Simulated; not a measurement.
Coordination and Rb-87 quadrupole coupling in Rb3Sb2Br9

Cell: a Materials Project structure (computed, not necessarily an observed phase), taken as it stands.

Space group P-3m1 (No. 164); a = 7.8529, c = 9.7046 Å, γ = 120.00°.

```csv
site,Wyckoff,site symmetry,x,y,z
Rb1,1a,-3m.,0.0000,0.0000,0.0000
Rb2,2d,3m.,0.6667,0.3333,0.6674
Sb,2d,3m.,0.6667,0.3333,0.1907
Br6,6i,.m.,0.8313,0.1687,0.3403
Br11,3e,.2/m.,0.5000,0.5000,0.0000
```

One atom of each set is listed.

All values are calculated (DFT, PBE, plane waves and PAW, scalar-relativistic, 420 eV cutoff, Γ-centred 4×4×3 k-points, Fermi–Dirac smearing 0.02 eV), not measured.

Q(Rb-87) = 133.5 mb.

Problem. Rank these Rb sites by |C_Q|, smallest first.
A. Rb2: 12 Br at 3.88–3.94 Å
B. Rb1: 12 Br at 3.93–4.02 Å

Solution. A (0.132 MHz, η = 0.00), B (0.996 MHz, η = 0.00).

An axis of threefold or higher order runs through Rb2 and Rb1, so V_zz lies along it and η is zero.

Without spin–orbit coupling (the program notes it for Rb) the gradients can shift by some per cent, and by up to a factor of two, as the program warns.

Time and hardware: the run behind this (14 atoms in its input) needed 31 s of wall time on one thread of Arm Neoverse V2. The command was `dft run input.yaml --threads 1 --pin off --max-ram 2560MiB --backend cpu --events-out ev --progress --plain --runs-dir out`. The host was shared, and the program was a development build.
